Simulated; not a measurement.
## LaPb₃: frozen-core PAW against all-electron methods

```
La Pb
1.0
     4.90600    0.00000    0.00000
     0.00000    4.90600    0.00000
     0.00000    0.00000    4.90600
La Pb
1 3
Direct
  0.00000 0.00000 0.00000
  0.00000 0.50000 0.50000
  0.50000 0.00000 0.50000
  0.50000 0.50000 0.00000
```

Atoms are numbered in the order listed.

Conventional cell: a = 4.906 Å, b = 4.906 Å, c = 4.906 Å, α = 90.00°, β = 90.00°, γ = 90.00°. Around La (atom 1) lie 12 Pb at 3.47 Å. Around Pb (atom 2) lie 4 La at 3.47 Å and 8 Pb at 3.47 Å.

The cell is COD entry 1538830, as deposited and not checked against the literature; nothing was relaxed.

Spin–orbit coupling is left out, though it moves levels of the heavy atoms by tenths of an eV or more.

Levels of theory: DFT, PBE, PAW with the program's default frozen-core files, scalar-relativistic; DFT, PBE, all-electron PAW with datasets made for the crystal, scalar-relativistic; DFT, PBE, all-electron LAPW, scalar-relativistic.

For PAW: a Γ-centred 7×7×7 k mesh, Fermi–Dirac smearing of 0.05 eV, cutoff 420 eV, no spin polarisation. The crystal-made all-electron datasets (AE datasets) take a cutoff of 260 eV at this cell. LAPW targets a basis error of 1 meV/atom. The runs share mesh, smearing and spin set-up. Plane-wave (PAW) pressures include the program's estimate of the Pulay term.

Stress and pressure are positive in compression.

No spin–orbit coupling: at heavy atoms the gradients can be off by tens of per cent for that reason.

In a metal, gradients converge slowly with the k mesh: the values move by tens of per cent from one mesh to another, at times in sign, so only the comparison on one mesh counts.

Levels count from the Fermi level.

```json
{"quantity": "pressure (GPa)", "PAW": "2.26", "AE datasets": "2.28", "LAPW": "2.28"}
{"quantity": "highest filled level at Γ (eV)", "PAW": "-2.375", "AE datasets": "-2.376", "LAPW": "-2.376"}
{"quantity": "lowest empty level at Γ (eV)", "PAW": "0.768", "AE datasets": "0.771", "LAPW": "0.771"}
{"quantity": "highest filled level at M (eV)", "PAW": "-1.050", "AE datasets": "-1.049", "LAPW": "-1.050"}
{"quantity": "lowest empty level at M (eV)", "PAW": "0.210", "AE datasets": "0.211", "LAPW": "0.211"}
{"quantity": "field gradient Vzz at Pb2 (10²¹ V/m²)", "PAW": "34.74", "AE datasets": "34.75", "LAPW": "–"}
```

Run times: 3 timed runs behind this (inputs of 4 atoms) took 31 to 72 s of wall time each, on one thread (processor not recorded). The program was a development build.
